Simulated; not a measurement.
Structure: Cs2NaYF6 (started from an entry of an open crystallographic database), at its r2SCAN minimum. The symmetry is Fm-3m (No. 225, cubic); conventional cell a = 9.027 Å, 18.39 Å³ an atom. Cs is surrounded by 12 F at 3.19 Å; Na is surrounded by 6 F at 2.34 Å; Y is surrounded by 6 F at 2.18 Å; F is surrounded by 1 Y at 2.18 Å and 1 Na at 2.34 Å and 4 Cs at 3.19 Å.

```cif
data_structure
_symmetry_space_group_name_H-M 'P 1'
_symmetry_Int_Tables_number 1
_cell_length_a 6.3829
_cell_length_b 6.3829
_cell_length_c 6.3829
_cell_angle_alpha 60.000
_cell_angle_beta 60.000
_cell_angle_gamma 60.000
_cell_volume 183.88
loop_
_atom_site_label
_atom_site_type_symbol
_atom_site_fract_x
_atom_site_fract_y
_atom_site_fract_z
_atom_site_occupancy
Cs1 Cs 0.25000 0.25000 0.25000 1
Cs2 Cs 0.75000 0.75000 0.75000 1
Na1 Na 0.50000 0.50000 0.50000 1
Y1 Y 0.00000 0.00000 0.00000 1
F1 F 0.75891 0.24109 0.24109 1
F2 F 0.24109 0.75891 0.24109 1
F3 F 0.24109 0.75891 0.75891 1
F4 F 0.75891 0.24109 0.75891 1
F5 F 0.24109 0.24109 0.75891 1
F6 F 0.75891 0.75891 0.24109 1
```

The questions ask for values computed with an electronic-structure code on this geometry. The values are computed, non-magnetic, and not measurements.

Given (6×6×6 mesh): The r2SCAN gap is direct at Γ: 8.09 eV.

Q: Estimate the gap with PBE+SOC on 6×6×6.

A: The PBE+SOC gap is indirect, 7.21 eV (Γ–L (0.33 of the way from Γ) to Γ), below the direct gap of 7.22 eV at Γ. Least and direct gap differ so little that the kind isn't settled. The gap differs by -0.88 eV from r2SCAN's.

Q: How does the gap change from r2SCAN to PBE0 (4×4×4)?

A: The PBE0 gap is indirect, 10.060 eV (Γ–X (0.04 of the way from Γ) to Γ), below the direct gap of 10.062 eV at Γ. Least and direct gap differ so little that the kind isn't settled. The gap differs by +1.97 eV from r2SCAN's.

Q: What are ε∞ and the Born charges with r2SCAN?

A: ε∞: 2.23 in all directions. Born charges, averaged over directions: Cs +1.32, Na +1.17, Y +3.43, F -1.21 e. The program notes that the ground state's band table doesn't vouch for all the bands that the response reads.

Only the levels marked +SOC include spin-orbit coupling.

Where an edge lies off the special points, it is a point of the mesh or the k point where a search put PBE's edge or least direct gap, reused for the other functionals, whose own edges may lie a little apart.

The meshes of the hybrids are coarse, so their gaps aren't converged to the digits shown.

PBE's own run along the path (7.23 eV) came before the search for the edges and missed one, so it isn't listed.

Time and hardware: 7 timed runs behind this (inputs of 10 atoms) needed 7.1 to 51 s of wall time each (median 15 s), on 2 threads of AMD EPYC 7R13 (Zen 3), plus one NVIDIA H100 GPU for 3 of the runs. For example: PBE band structure, 7.1 s on 2 threads; r2SCAN single point, 8.1 s on 2 threads; PBE relaxation, 15 s on 2 threads; r2SCAN relaxation, 16 s on 2 threads; PBE0 single point, 51 s on one NVIDIA H100 GPU, with 2 threads. Each time covers all that its run computed. The hosts were shared, so the times are rough. The program was a development build.
